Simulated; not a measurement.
Runs of the program on ZrSe3. Symmetry: P2_1/m, No. 11, monoclinic system. Conventional cell: a = 5.411 Å, b = 3.749 Å, c = 9.444 Å, α = 90.00°, β = 97.48°, γ = 90.00°. Around Zr (site symmetry m) lie 8 Se at 2.72 to 2.87 Å. Se (site symmetry m) has 1 Se at 2.34 Å as nearest neighbours. Around Se (site symmetry m) lie 1 Se at 2.34 Å. Se (site symmetry m) has 4 Zr at 2.72 to 2.87 Å as nearest neighbours.

```csv
level,U,hubbard projectors,double counting,gap on the mesh (eV),pressure (GPa),largest force (eV/Å)
PBEsol,-,-,-,0.53,-0.4,0.27
PBEsol+U,Zr d U = 1 eV,ortho-atomic (the default),fll (the default),(a),(b),0.30
PBEsol+U,Zr d U = 5 eV,ortho-atomic (the default),fll (the default),0.72,2.7,0.47
PBEsol+U,Zr d U = 2 eV,ortho-atomic (the default),fll (the default),0.63,0.7,0.33
PBEsol+U,Zr d U = 4 eV,ortho-atomic (the default),fll (the default),0.69,2.0,0.41
PBEsol+U,Zr d U = 6 eV,ortho-atomic (the default),fll (the default),(c),3.4,0.53
PBEsol+U,Zr d U = 8 eV,ortho-atomic (the default),fll (the default),0.80,5.0,0.67
PBEsol+U,Zr d U = 3 eV,ortho-atomic (the default),fll (the default),0.66,1.3,0.37
```

Alike in all rows: task band structure; potentials or basis built-in PAW; no spin polarisation; cell as given; k mesh 5 × 7 × 3; cutoff (eV) 420; smearing fermi-dirac 0.05 eV.

Problem. Estimate the missing entries.

Solution. (a) 0.60; (b) 0.1; (c) 0.75.

Caveats: the k mesh misses the band edges, so the gap on the mesh is wider than the one along the path; this functional lacks dispersion, which binds the layers, so the pressure and a relaxed spacing across them are unreliable; the PAW data sets come from PBE, with cores solved anew for the run's functional, which leaves a small shift of forces and pressure.

A k mesh can miss the band edges, and the runs leave out spin-orbit coupling on Se, Zr.

Wall time of the runs with 8 atoms in the input: PBEsol+U band structure (7 runs), 25 to 36 s each; PBEsol band structure, 30 s. They ran on 4 threads of Arm Neoverse V1. Launch command: `dft run input.yaml --threads 4 --pin off --max-ram 11264MiB --backend cpu --events-out ev --progress --plain --runs-dir out`. The times give a sense of scale, and aren't a controlled comparison. The hosts were shared with other jobs. The program was a development build.
